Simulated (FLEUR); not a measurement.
# YB2 in FLEUR: convergence with muffin-tin radii scaled

The system is YB2.

```
CELL_PARAMETERS angstrom
3.30420 0.00000 0.00000
-1.65210 2.86152 0.00000
0.00000 0.00000 3.84650
ATOMIC_POSITIONS crystal
Y 0.99729 0.00089 0.00376
B 0.67325 0.34569 0.48868
B 0.33259 0.65798 0.49498
```

The cell isn't the ideal one: atoms moved at random.

| Item | Value |
| --- | --- |
| Program | FLEUR MaX-R8.1 (later development tree) |
| Task | convergence study |
| Functional | LDA |
| Potentials or basis | all-electron |
| Basis | FLAPW |
| Kmax | 4.44 1/bohr |
| k mesh | 4 × 4 × 3 |
| Occupations | fermi-dirac, width 0.05 eV |
| Spin | no spin polarisation |

These are the settings of the first run; the series varies muffin-tin radii scaled, with any setting tied to it.

Hardware: 1 thread of AMD EPYC 9R45 96-Core Processor (Zen 5) (shared host).

```tsv
muffin-tin radii scaled	energy less the tightest run, at zero smearing (meV/atom)	SCF cycles	CPU time (s)	peak memory (GiB)
0.75	not converged	-	-	-
0.8	14.44	20	110	0.24
0.85	8.44	20	110	0.24
0.9	3.95	20	100	0.24
0.95	1.33	20	100	0.24
1	0.00	20	110	0.24
```

Not settled before the last step: the energy (to 1 meV/atom). The tightest run that finished is the yardstick and may itself not be fully converged.

Caveat, for the tightest run too: the k mesh is coarse (spacing up to 0.55 Å⁻¹), so the values aren't converged.
